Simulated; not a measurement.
Computed with DFT PBE, scalar-relativistic, plane waves, PAW. All cells share a 420 eV cutoff and Γ-centred k meshes spaced at most 0.3 Å⁻¹ (0.19 for metals, 2π included).

All energies are static (0 K, no zero-point motion). Larger cells and other orderings weren't all tried, so the list isn't exhaustive. For metals, differences of a few meV/atom aren't resolved. No run is spin-polarised.

4 distinct structures were compared, and only named types are asked about.

(1) Which is lower for Ti₂C, the anatase or the cadmium chloride structure, and by how much?

Results:

(1) The cadmium chloride structure, by 44 meV/atom. It takes 13.3 Å³/atom against 13.4.

Run times: 6 of the runs behind this (PBE cell relaxation) took 38 s to 1.8 min of wall time each (median 57 s), on 1 to 2 threads of various Arm Neoverse and Intel Xeon processors (where recorded). Some shared hosts; development build.
